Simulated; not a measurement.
Calculated with an electronic-structure code: YAs, settings compared

Launch command:

```bash
dft run input.yaml --threads 1 --pin off --max-ram 2560MiB --backend cpu --events-out ev --progress --plain --runs-dir out
```

Input:

```yaml
crystal:
  lattice:
    - [0.0, 2.888869, 2.888869]
    - [2.888869, 0.0, 2.888869]
    - [2.888869, 2.888869, 0.0]
  atoms:
    - { symbol: "Y", position: [0.5, 0.5, 0.5] }
    - { symbol: As, position: [0.0, 0.0, 0.0] }
  symmetry: { tolerance: 0.0003 }
kpoints:
  mp_grid: { grid: [5, 5, 5], shift: [0, 0, 0] }
magnetization:
  spin_polarized: false
scf:
  occupations: { method: fermi_dirac }
hamiltonian:
  pseudopotentials: { kind: paw }
  xc: pbe
basis:
  ecutwfc: 420
output:
  forces: true
  stress: true
  eigenvalues: true
  write_density: true
  write_potential: true
  elf: true
  volumetric_format: npy
```

Origin of the cell: a database entry, scaled a little.

The smearing width isn't typed, so it takes its default of 0.1 eV.

Output of this run (shortened):

```
SCF iter   1: F=—  HF=-8707.929432 eV  Δρ=5.28e-4  dr2=1.14e-4
SCF iter   2: F=—  HF=-8707.928887 eV  Δρ=2.93e-4  dr2=2.75e-5
SCF iter   3: F=—  HF=-8707.928893 eV  Δρ=1.63e-4  dr2=4.14e-6
SCF iter   4: F=—  HF=-8707.928904 eV  Δρ=3.27e-5  dr2=2.56e-7
SCF iter   5: F=-8707.928905 eV  HF=-8707.928905 eV  Δρ=7.91e-6  dr2=2.35e-8
SCF iter   6: F=-8707.928905 eV  HF=-8707.928905 eV  Δρ=7.61e-7  dr2=1.20e-10
SCF 1 converged in 6 iterations: F = -8707.928905 eV  dr2 = 1.20e-10
SCF converged after 6 iterations
Free energy (F): -8707.928905 eV
Harris-Foulkes:  -8707.928905 eV  (|F-HF|=6.22e-10)
Internal energy: -8707.915769 eV  (E = F + TS)
E sigma→0 (E₀):  -8707.922337 eV
Entropy (-TS):   -0.013135 eV (-6.568 meV/atom)
Fermi energy:    10.547318 eV
--- Per-component energies (eV) ---
  E_band       = -315.242308
  E_kinetic    = 410.524890
  E_local      = -2312.045839  (includes V_loc(G=0)·N_el)
  E_nonlocal   = -621.234744
  E_hartree    = 1154.851489
  E_xc         = -254.500535
  E_vxc        = -280.977912  (∫ρ·V_xc dr)
  E_paw        = -4660.570903  (= ΣΔE_a)
  E_vpaw       = 178.788024  (= ΣTr[D̂ρ^β])
  E_aug_tail   = 0.000012  (compensation charges beyond the density's cutoff)
  E_ewald      = -2424.940139
  E_smearing   = -0.013135  (= −TS)
  Σ components = -8707.928905   (vs F -8707.928905, Δ=0.00e0)
--- Forces (eV/Å), atoms counted from 1 ---
  atom   1  Y      0.000000     0.000000     0.000000
  atom   2  As    -0.000000     0.000000    -0.000000
  max |Σ_I F_I| component: 0.0 eV/Å
--- Stress (GPa, compression-positive) ---
        1.995682       0.000000       0.000000
        0.000000       1.995682      -0.000000
       -0.000000       0.000000       1.995682
  P = ⅓ Tr σ = 1.9957 GPa (19.957 kbar)
```

The same input was run again with these changes:

1. `hamiltonian.xc` pbe → r2scan; `basis.ecutwfc` 420 → "500 eV"; `scf.convergence.dr2_threshold` default → 1.0e-11
2. `scf.occupations.width` default → 0.005; `scf.initial_density.chi_scale` default → 0.0
3. `hamiltonian.hubbard` default → { sites: [{ species: "Y", l: d, u_eff: 1.0 }], double_counting: fll }; `scf.algorithm` default → direct_min; `basis.ecutrho_ratio` default → 4
4. `basis.xc_grid` default → 1; `basis.ecutwfc` 420 → "300 eV"; `scf.initial_density.chi_scale` default → 0.3

```
 run        end  SCF iterations  P (GPa)  max force component (eV/Å)  moment (μB)  ΔE(σ→0) (meV/atom)
base  converged               6     2.00                       0.000            –                   0
   1  converged              10     2.07                       0.000            –                   –
   2  converged               7     2.16                       0.000            –                1.62
   3  converged               6     3.47                       0.000            –                   –
   4  converged               8     1.97                       0.000            –               32.66
```

Energies are compared only where functional, datasets, charge and starting cell are the same.

Not properties of the system: run 4 (too coarse or loose: `basis.ecutwfc` = "300 eV").

Caveats of the base run: the k mesh is coarse if the cell is a metal.

Run 4: the cutoff lies below the datasets' advice.

The base run took 1.1 s on 1 thread of Arm Neoverse V1, with other jobs on the host, peak memory 0.29 GiB, from the program's own first density.
